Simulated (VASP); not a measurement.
The system is CaMn2P2.

```
CELL_PARAMETERS angstrom
3.79455 0.00000 0.00000
-1.89728 3.28618 0.00000
0.00000 0.00000 6.78174
ATOMIC_POSITIONS crystal
Mn 0.66667 0.33333 0.38335
Mn 0.33333 0.66667 0.61665
Ca 0.00000 0.00000 0.00000
P 0.33333 0.66667 0.28199
P 0.66667 0.33333 0.71801
```

The cell is a database's computed one.

| Quantity | Value |
| --- | --- |
| Program | VASP 6.6.1 |
| Task | relaxation of cell and atoms |
| Functional | PBE |
| Dispersion | D2 |
| Potentials or basis | VASP PAW PBE potentials, release 64 (Mn_pv, Ca_sv, P) |
| Cutoff | 600 eV |
| k mesh | 6 × 6 × 3 |
| Occupations | fermi-dirac, width 0.05 eV |
| Spin | collinear spin, ferromagnetic start |
| Starting moments | [4.0, 4.0, 0.0, 0.0, 0.0] μB |

At the start: pressure -3.9 GPa; volume 16.91 Å³/atom.

Question: How do energy, volume and symmetry change on relaxing?

Answer: Over 7 steps the energy falls by 9.4 meV/atom and the volume is 16.23 Å³/atom (-4.1 %); space group P-3m1 (No. 164, to 0.05 Å); moment 3.59 μB per cell.

Step by step:
```csv
step,energy change (eV),largest force (eV/Å),pressure (GPa),volume (Å³)
1,0.0000,0.1882,-3.93,84.57
2,-0.0344,0.1804,2.31,79.59
3,-0.0458,0.1485,0.09,81.17
4,-0.0458,0.1484,0.02,81.24
5,-0.0469,0.0294,-0.09,81.19
6,-0.0470,0.0194,-0.06,81.20
7,-0.0471,0.0122,0.02,81.13
```

Final structure:
```cif
data_structure
_symmetry_space_group_name_H-M 'P 1'
_symmetry_Int_Tables_number 1
_cell_length_a 3.7360
_cell_length_b 3.7360
_cell_length_c 6.7123
_cell_angle_alpha 90.000
_cell_angle_beta 90.000
_cell_angle_gamma 120.000
_cell_volume 81.13
loop_
_atom_site_label
_atom_site_type_symbol
_atom_site_fract_x
_atom_site_fract_y
_atom_site_fract_z
_atom_site_occupancy
Mn1 Mn 0.66667 0.33333 0.38182 1
Mn2 Mn 0.33333 0.66667 0.61818 1
Ca1 Ca 0.00000 0.00000 0.00000 1
P1 P 0.33333 0.66667 0.28263 1
P2 P 0.66667 0.33333 0.71737 1
```

Caveat: atom-pairwise D2, TS and ULG terms overbind metals; only a ferromagnetic start was run, and an antiferromagnetic order may lie lower in energy; pairwise dispersion overbinds metals, which lowers pressure and volume.

Run time: the PBE+D2 cell relaxation behind this (5 atoms in its input) took 6.4 min of wall time on one MPI rank of AMD EPYC 9R45 (Zen 5). Command: `mpirun -np 1 vasp_std > vasp.out`. The host was shared, so the time is rough.
